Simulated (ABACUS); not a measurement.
Fe:

```
Fe
1.0
     0.00000    1.94174    1.96511
     1.49844    0.00000    1.96511
     1.49844    1.94174    0.00000
Fe
1
Direct
  0.00000 0.00000 0.00000
```

* Program: ABACUS 3.10.1
* Task: single point
* Functional: PBE
* Potentials or basis: PseudoDojo NC SR 0.4.1 PBE standard
* Cutoff: 1225 eV
* Density cutoff: 4898 eV
* Basis: plane waves
* k mesh: 13 × 13 × 13
* Occupations: fermi-dirac, width 0.05 eV
* Spin: collinear spin, ferromagnetic start
* Starting moments: [3.0] μB

On this cell: pressure 1.4 GPa; net moment 2.29 μB per cell; band gap on the k mesh none (metal or under the smearing width).

The same run follows on a disturbed copy (cell strained at random at fixed volume):

```
Fe
1.0
     0.02266    1.95064    1.98371
     1.54059    0.03774    1.96369
     1.53438    1.92558    0.04203
Fe
1
Direct
  0.00146 0.98934 0.00323
```

Task: What changes?

Result: The energy (extrapolated to zero smearing) moves by +14.4 meV/atom; pressure 2.1 GPa; net moment 2.31 μB per cell; band gap on the k mesh none (metal or under the smearing width).

Stress tensor (GPa, compression positive):
```
-4.02 -0.87 -1.08
-0.87  6.33 -2.71
-1.08 -2.71  4.14
```

Of two timed runs behind this (PBE single point), the shorter took 15 s of wall time and the longer 48 s, on 4 MPI ranks of AMD EPYC 9R45 (Zen 5). Launch command: `OMP_NUM_THREADS=1 mpirun -np 4 abacus > log`. The hosts were shared with other jobs, which can slow a run.
